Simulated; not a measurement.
Stress against strain in SrO

```xyz
2
Lattice="0.0000 2.5698 2.5698 2.5698 0.0000 2.5698 2.5698 2.5698 0.0000" Properties=species:S:1:pos:R:3 pbc="T T T"
Sr    0.0000    0.0000    0.0000
O     2.5698    2.5698    2.5698
```

Atoms are numbered in the order listed.

Conventional cell: a = 5.140 Å, b = 5.140 Å, c = 5.140 Å, α = 90.00°, β = 90.00°, γ = 90.00°. Sr (atom 1) is surrounded by 6 O at 2.57 Å. Around O (atom 2) lie 6 Sr at 2.57 Å.

The geometry is COD entry 1100027, unchecked; take it as a test cell. It is an old determination, and later ones may differ.

Theory: DFT, LDA, all-electron LAPW, scalar-relativistic.

The runs use a Γ-centred 8×8×8 k mesh, Fermi–Dirac smearing of 0.02 eV, basis error target 0.25 meV/atom, no spin polarisation.

The strain is applied along the Cartesian axes of the cell as listed (γ is the engineering shear, twice εxy = εyz = εzx). Fractional coordinates are held (clamped ions).

σ is the change of stress from the unstrained cell, whose pressure is -4.17 GPa (positive in compression); in σ tension is positive, so slopes are stress–strain coefficients at that pressure.

Only quantities that a quadratic follows smoothly over the whole series are listed; rougher ones are left out.

| γ | σxy (GPa) |
| --- | --- |
| -0.0300 | -1.57 |
| -0.0200 | -1.08 |
| 0.0000 | 0.00 |
| 0.0100 | 0.58 |
| 0.0200 | 1.19 |
| 0.0300 | 1.83 |

(1) Fit the series and read off the stiffness at zero strain.

(2) One run, at γ = -0.0100, is withheld. Predict its row.

Answers

(1) Least-squares fits y = p0 + p1 x + p2 x² to the rows give σxy (GPa): p1 = 56.7, p2 = 150. So C44 (clamped ions) = 57 GPa.

(2) The fits give -0.55; the run gave -0.55.

Cost: 7 timed runs behind this (inputs of 2 atoms) needed 8 to 11 s of wall time each (median 9.1 s), on one thread of Arm Neoverse V2 or Intel Xeon 6975P-C (Granite Rapids). Launch command: `dft run input.yaml --threads 1 --pin off --max-ram 3072MiB --backend cpu --events-out ev --progress --plain --runs-dir out`. The hosts were shared with other jobs. The program was a development build.
